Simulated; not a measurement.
Space group C2/m (No. 12). a = 5.941 Å, b = 10.285 Å, c = 6.193 Å, α = 90.00°, β = 108.18°, γ = 90.00°
```csv
atom,site,symmetry,x,y,z
Al,4g,2,0.5000,0.6666,0.0000
Cl,8j,1,0.2483,0.1784,0.7742
Cl,4i,m,0.2159,0.0000,0.2276
```

Equation of state of this AlCl3 structure (not necessarily the ground state), with shape and atoms relaxed at each volume where symmetry leaves them free. Level of theory: DFT PBE+D3(BJ), scalar-relativistic, plane waves, PAW.

Plane waves to 420 eV, a k mesh through Γ of 6×6×4 on the computed 8-atom cell and Gaussian smearing (0.02 eV); no spin polarisation.

| V (Å³/atom) | E − E(largest V) (meV/atom) | P (GPa) | gap on mesh (eV) |
| --- | --- | --- | --- |
| 19.774 | 18.21 | 3.70 | 4.84 |
| 20.449 | 5.50 | 2.39 | 4.92 |
| 21.123 | -2.33 | 1.36 | 4.99 |
| 21.797 | -6.35 | 0.58 | 5.06 |
| 22.471 | -7.53 | 0.00 | 5.12 |
| 23.145 | -6.62 | -0.39 | 5.19 |
| 23.819 | -4.32 | -0.67 | 5.24 |
| 24.718 | 0.00 | -0.84 | 5.30 |

Q: Fit a third-order Birch–Murnaghan equation to E(V).

A: V0 = 22.49 Å³/atom, B0 = 16 GPa, B0' = 10.4. B0' is unusual or poorly fixed by this range.

Wall-clock times with 8 atoms in the input, where recorded: PBE+D3(BJ) fixed-volume relaxation (7 runs), 39 to 58 s each; PBE+D3(BJ) cell relaxation, 63 s. They ran on 2 threads of Intel Xeon at 2.7 GHz. Each time covers all that its run computed. The hosts were shared, and the program was a development build.
